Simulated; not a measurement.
# MoTe2 (Te2Mo-type): how the settings move a single-point run

How sensitive is a single-point run of MoTe2 (Te2Mo-type) to its settings? A reference run comes first, then three runs with altered input.

Method: reference: DFT PBE, scalar-relativistic, plane waves, PAW.

4 further runs of the same task are left out: 1 for a known fault of the program, 3 that didn't finish.

### Step 1. The structure to begin with

Symmetry: P6_3/mmc, No. 194, hexagonal system. Conventional cell: a = 3.557 Å, b = 3.557 Å, c = 15.340 Å, α = 90.00°, β = 90.00°, γ = 120.00°. Te (site symmetry 3m) has 3 Mo at 2.74 Å as nearest neighbours. Mo (site symmetry -6m2) has 6 Te at 2.74 Å as nearest neighbours.

Structure file:

```
Te Mo
1.0
     3.55657    0.00000    0.00000
    -1.77828    3.08008    0.00000
     0.00000    0.00000   15.33988
Te Mo
4 2
Direct
  0.33333 0.66667 0.63213
  0.66667 0.33333 0.13213
  0.33333 0.66667 0.86787
  0.66667 0.33333 0.36787
  0.33333 0.66667 0.25000
  0.66667 0.33333 0.75000
```

### Step 2. Reference

The input, input.yaml:

```yaml
crystal:
  lattice:
    - [3.5565664135, 0.0, 0.0]
    - [-1.7782832068, 3.0800768643, 0.0]
    - [0.0, 0.0, 15.3398765745]
  atoms:
    - { symbol: Te, position: [0.3333333333, 0.6666666667, 0.6321297193] }
    - { symbol: Te, position: [0.6666666667, 0.3333333333, 0.1321297193] }
    - { symbol: Te, position: [0.3333333333, 0.6666666667, 0.8678702807] }
    - { symbol: Te, position: [0.6666666667, 0.3333333333, 0.3678702807] }
    - { symbol: Mo, position: [0.3333333333, 0.6666666667, 0.25], spin: 0.05 }
    - { symbol: Mo, position: [0.6666666667, 0.3333333333, 0.75], spin: 0.05 }
basis:
  ecutwfc: 420
  ecutrho_ratio: 4
kpoints:
  mp_grid: { grid: [10, 10, 2] }
  band_path:
    path:
      - [[0.0, 0.0, 0.0], [0.5, 0.0, 0.0], [0.33333333, 0.33333333, 0.0], [0.0, 0.0, 0.0], [0.0, 0.0, 0.5], [0.5, 0.0, 0.5], [0.33333333, 0.33333333, 0.5], [0.0, 0.0, 0.5]]
      - [[0.5, 0.0, 0.5], [0.5, 0.0, 0.0]]
      - [[0.33333333, 0.33333333, 0.5], [0.33333333, 0.33333333, 0.0]]
    npoints: 14
hamiltonian:
  xc: pbe
scf:
  occupations: { method: gaussian, width: 0.05 }
  lower_state_search: "off"
  n_extra_bands: 23
output:
  forces: true
  stress: true
  eigenvalues: true
  populations: true
  dos: { projected: true, de: 0.02, nscf_kmesh: { grid: [15, 15, 3] } }
  bader: true
  write_density: true
  write_potential: true
  elf: true
  volumetric_format: npy
magnetization:
  spin_polarized: true
checkpoint:
  read: start.run
  write: ck
  compress: false
  write_wavefunctions: false
  write_every: 100000
```

Launch:

```
$ dft run input.yaml --threads 4 --pin off --max-ram 7168MiB --backend cpu --events-out ev --progress --plain --runs-dir out
```

### Step 3. Changed: dispersion d3bjatm, lower_state_search left out

The input, input.yaml:

```yaml
crystal:
  lattice:
    - [3.556566413478, 2.886752936527e-11, 0.0]
    - [-1.778283206764, 3.080076864304, 0.0]
    - [0.0, 0.0, 15.3398765745]
  atoms:
    - { symbol: Te, position: [0.3333333333333, 0.6666666666667, 0.6321297193] }
    - { symbol: Te, position: [0.6666666666667, 0.3333333333333, 0.1321297193] }
    - { symbol: Te, position: [0.3333333333333, 0.6666666666667, 0.8678702807] }
    - { symbol: Te, position: [0.6666666666667, 0.3333333333333, 0.3678702807] }
    - { symbol: Mo, position: [0.3333333333333, 0.6666666666667, 0.25], spin: 2.0 }
    - { symbol: Mo, position: [0.6666666666667, 0.3333333333333, 0.75], spin: 2.0 }
basis:
  ecutwfc: 420
  ecutrho_ratio: 4
kpoints:
  mp_grid: { grid: [10, 10, 2] }
hamiltonian:
  xc: pbe
  dispersion: d3bjatm
scf:
  occupations: { method: gaussian, width: 0.05 }
output:
  forces: true
  stress: true
  write_density: true
  write_potential: true
  elf: true
  volumetric_format: npy
magnetization:
  spin_polarized: true
```

### Step 4. Variant: mp_grid.grid [15, 15, 3], occupations.method tetrahedron, width left out, lower_state_search left out

The input, input.yaml:

```yaml
crystal:
  lattice:
    - [3.556566413478, 2.886752936527e-11, 0.0]
    - [-1.778283206764, 3.080076864304, 0.0]
    - [0.0, 0.0, 15.3398765745]
  atoms:
    - { symbol: Te, position: [0.3333333333333, 0.6666666666667, 0.6321297193] }
    - { symbol: Te, position: [0.6666666666667, 0.3333333333333, 0.1321297193] }
    - { symbol: Te, position: [0.3333333333333, 0.6666666666667, 0.8678702807] }
    - { symbol: Te, position: [0.6666666666667, 0.3333333333333, 0.3678702807] }
    - { symbol: Mo, position: [0.3333333333333, 0.6666666666667, 0.25], spin: 2.0 }
    - { symbol: Mo, position: [0.6666666666667, 0.3333333333333, 0.75], spin: 2.0 }
basis:
  ecutwfc: 420
  ecutrho_ratio: 4
kpoints:
  mp_grid: { grid: [15, 15, 3] }
hamiltonian:
  xc: pbe
scf:
  occupations: { method: tetrahedron }
output:
  forces: true
  stress: true
magnetization:
  spin_polarized: true
```

### Step 5. Changed: hubbard.sites [{species: Mo, l: d, u_eff: 5.0}], hubbard.double_counting fll, accuracy high, lower_state_search left out

The input, input.yaml:

```yaml
crystal:
  lattice:
    - [3.556566413478, 2.886752936527e-11, 0.0]
    - [-1.778283206764, 3.080076864304, 0.0]
    - [0.0, 0.0, 15.3398765745]
  atoms:
    - { symbol: Te, position: [0.3333333333333, 0.6666666666667, 0.6321297193] }
    - { symbol: Te, position: [0.6666666666667, 0.3333333333333, 0.1321297193] }
    - { symbol: Te, position: [0.3333333333333, 0.6666666666667, 0.8678702807] }
    - { symbol: Te, position: [0.6666666666667, 0.3333333333333, 0.3678702807] }
    - { symbol: Mo, position: [0.3333333333333, 0.6666666666667, 0.25], spin: 2.0 }
    - { symbol: Mo, position: [0.6666666666667, 0.3333333333333, 0.75], spin: 2.0 }
basis:
  ecutwfc: 420
  ecutrho_ratio: 4
kpoints:
  mp_grid: { grid: [10, 10, 2] }
hamiltonian:
  xc: pbe
  hubbard: { sites: [{ species: Mo, l: d, u_eff: 5.0 }], double_counting: fll }
scf:
  occupations: { method: gaussian, width: 0.05 }
output:
  forces: true
  stress: true
magnetization:
  spin_polarized: true
accuracy: high
```

**Question.** What will these runs give? Wanted: for each run, ending; energy change; pressure; gap; abs. moment; force.

**Answer**, as computed:

| run | ending | energy change | pressure (GPa) | gap (eV) | abs. moment (μB) | force (eV/Å) | cycles | time |
| --- | --- | --- | --- | --- | --- | --- | --- | --- |
| reference | converged | 0 | 0.0 | 1.05 | 0.00 | 0.00 | - | 47 s |
| 1: dispersion d3bjatm, lower_state_search left out | converged | -454.2 meV/atom (offset of the dispersion model) | -2.4 | 1.05 | 0.00 | 0.03 | 11 | 10 s |
| 2: mp_grid.grid [15, 15, 3], occupations.method tetrahedron, width left out, lower_state_search left out | converged | 0.0 meV/atom (σ→0) | 0.0 | 0.97 | 0.00 | 0.00 | 16 | 22 s |
| 3: hubbard.sites [{species: Mo, l: d, u_eff: 5.0}], hubbard.double_counting fll, accuracy high, lower_state_search left out | converged | +1.91 eV/atom (U changed: no physical gain or loss) | 10.5 | 0.00 | 6.92 | 1.14 | 17 | 10 s |

Times don't compare one to one where runs were asked for different outputs or read a saved state (see the inputs); cycles may leave out searches for a lower state.

Residual by cycle in the longest SCF loop of each run; runs are numbered as in the table. The quantity is the density residual dr2, in eV.

```
cycle  reference   run 1    run 2    run 3
    1    2.5e-10    3.91     5.25     3.72
    2    1.1e-10    1.71     1.68     1.46
    4          -  0.0051   0.0349    0.101
    5          -  7.4e-4   0.0127   0.0411
    7          -  8.8e-6   7.6e-4   0.0211
    8          -  6.3e-7   7.8e-5  0.00203
   10          -  5.0e-9   1.0e-4   3.0e-4
   11          -  3.4e-9   4.6e-4   9.2e-5
   13          -       -   7.2e-7   1.7e-6
   14          -       -   2.2e-8   1.6e-7
   16          -       -  1.3e-10  3.6e-10
   17          -       -        -  5.2e-11
```

«mp_grid.grid [15, 15, 3], occupations.method tetrahedron, width left out, lower_state_search left out» leaves the energy as it was. A changed U is a change of model: its shifts are not errors of convergence. The gap of the reference lacks spin-orbit coupling, though the cell holds Te.

**Sources of the measured values.**

Refinement of the X-ray pair distribution function of a ground, Te-flux-grown powder at 300 K gives a = 3.5186 Å and c = 13.9631 Å [11]. The smallest, indirect gap was measured in three ways on crystals grown by chemical vapour transport: 0.83 ± 0.05 eV from the threshold voltages of ionic-liquid-gated flakes at 270 K, 0.88 ± 0.05 eV from the extrapolated optical absorption edge at room temperature, and 0.96 ± 0.02 eV from tunnelling band onsets at 77 K [3]. The errors stand for band tails, the unknown energy of the phonon involved and sample-to-sample scatter, respectively [3]. Cooling widens the gap, which may explain part of the higher tunnelling value. Ellipsometry on exfoliated multilayers places the A exciton at 1.062 eV [10]; this is a bound state, so it lies below the direct quasiparticle gap. At 1550 nm the refractive index is about 4.84 in-plane and 3.3 out-of-plane [10], the latter being harder to determine by this technique. Photoemission from bulk-like flakes at 30–40 K gives a valence-band splitting at K of 252 meV, larger than in the monolayer and bilayer [8]. The splitting contains both spin-orbit and interlayer coupling, so a scalar-relativistic calculation is no match for it. The hole mass fitted at K along Γ–K is 1.56 m₀, about 2.5 times the value calculated in the same paper [8]; it depends on the fit range and should be used with caution.

Room-temperature Raman spectra of commercial crystals show E₂g² at 26.9, E₁g at 119.6 (edge plane only), A₁g at 173.3 and E₂g¹ at 234.0 cm⁻¹ with 632.8 nm excitation [1]. With 488 nm excitation, A₁g is at 174.47 cm⁻¹ and the high-frequency in-plane mode, there labelled E₂g², at 235.80 cm⁻¹ [2]; the two sets thus differ by 1–2 cm⁻¹. Bands at 143.3, 183.4, 201.7 and 207.4 cm⁻¹ are assigned to second-order processes at M [1] and are not zone-centre frequencies. The silent bulk modes B₂g (40.3 cm⁻¹), E₂u (117.2 cm⁻¹) and B₁u (168.9 cm⁻¹) are derived from a force-constant fit to N-layer Raman data [4]. The infrared-active E₁u mode appears at 235 cm⁻¹ in absorption spectra taken under pressure [5]. Resistivity indicates metallization at 15 GPa [6]. Muon spin rotation finds a local field that saturates at 200 mT at low temperature, read as long-range magnetic order below about 40 K [11]. A later study concludes that the host has no intrinsic magnetic order and that the signal comes from a magnetic muonium state [7]; on that reading the field does not describe the undisturbed crystal. In a few-layer film on sapphire with Te:Mo = 1.91, the Mo 3d₅/₂ and 3d₃/₂ binding energies are 227.8 and 230.9 eV, and those of Te 3d₅/₂ and 3d₃/₂ are 572.4 and 582.8 eV [9]. The separation of the two 3d₅/₂ levels, 344.7 eV [9], does not depend on the energy reference and is the safer quantity to compare.

Sources

[1] "Polarization analysis of first- and second-order Raman scattering from MoTe$_2$ single crystal" (2016, arXiv:1612.06218)
[2] "MBE growth of 2H-MoTe2 and 1T'-MoTe2 on 3D substrates" (2017, arXiv:1705.00651)
[3] "Surface transport and band gap structure of exfoliated 2H-MoTe$_2$ crystals" (2014, arXiv:1407.1219)
[4] "Unified description of the optical phonon modes in $N$-layer MoTe$_2$" (2015, arXiv:1509.02823)
[5] "Broadband infrared study of pressure-tunable Fano resonance and metallization transition in 2H-MoTe2" (2022, doi:10.1038/s41598-022-22089-0)
[6] "Superconductivity in Weyl Semimetal Candidate MoTe2" (2015, arXiv:1508.03502)
[7] "Hydrogen-impurity induced unconventional magnetism in semiconducting molybdenum ditelluride" (2022, arXiv:2206.03051)
[8] "Direct Measurement of the Electronic Structure and band gap nature of atomic-layer-thick 2H-MoTe2" (2020, arXiv:2001.05894)
[9] "Structural and Electrical Properties of MoTe$_2$ and MoSe$_2$ Grown by Molecular Beam Epitaxy" (2016, arXiv:1603.02656)
[10] "Optical Constants of Several Multilayer Transition Metal Dichalcogenides Measured by Spectroscopic Ellipsometry in the 300–1700 nm Range: High Index, Anisotropy, and Hyperbolicity" (2022, doi:10.1021/acsphotonics.2c00433)
[11] "Magnetism in Semiconducting Molybdenum Dichalcogenides" (2017, arXiv:1711.05392)

Timing: 5 timed runs behind this (inputs of 6 atoms; 1 unconverged or failed) lasted 10 to 66 s of wall time each (median 22 s), on 4 threads of Arm Neoverse V2. The machines were shared with other jobs. The program was a development build.
